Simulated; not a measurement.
## Property card for BrCl

Method: DFT r2SCAN, scalar-relativistic, plane waves, PAW.

Cutoff 500 eV; k points 8×8×4 on the computed 4-atom cell (Γ-centred); Gaussian smearing, width 0.02 eV; no spin polarisation.

The structure is relaxed at this level of theory with its symmetry kept. Whether it is the stable form of this composition wasn't checked.

The structure is orthorhombic, space group Cmcm (No. 63). Conventional cell: a = 6.708 Å, b = 4.783 Å, c = 7.716 Å, α = 90.00°, β = 90.00°, γ = 90.00°. Br (site symmetry 2/m) has 2 Cl at 2.40 Å as nearest neighbours. Around Cl (site symmetry m2m) lie 2 Br at 2.40 Å.

```json
{
  "Volume per atom": "208.8 bohr³",
  "Formation energy from the elements' standard states (Br, Hg as crystals; uncorrected)": "-0.084 eV/atom",
  "Generalised Kohn–Sham band gap": "2.02 eV, indirect from Y to (-0.500, -0.500, 0.328) (the valley at (-0.108, 0.108, 0.000) lies within 0.03 eV, so the order isn't resolved)",
  "Löwdin character of the top 1 eV of the valence band": "Br 4p 68 %, Cl 3p 31 %",
  "Löwdin character of the lowest 1 eV of the conduction band": "Br 4p 53 %, Cl 3p 42 %",
  "Electron masses at the edge by Cartesian direction of the standard setting (m_e; degenerate bands sorted by energy; no spin-orbit coupling)": "x: 7.3; y: 1.9; z: 0.83",
  "Hole masses at the edge by Cartesian direction of the standard setting (m_e; degenerate bands sorted by energy; no spin-orbit coupling)": "x: 4.0; y: 6.9; z: 0.71",
  "Bader charges (e)": "Br (2 in the cell) 0.19, Cl (2 in the cell) -0.19"
}
```

Each cell of BrCl holds chains, and where no dispersion correction was added their binding is poorly described.

Cost: 8 runs of about 8.2 core-minutes in all, on Arm Neoverse V2 (shared hosts).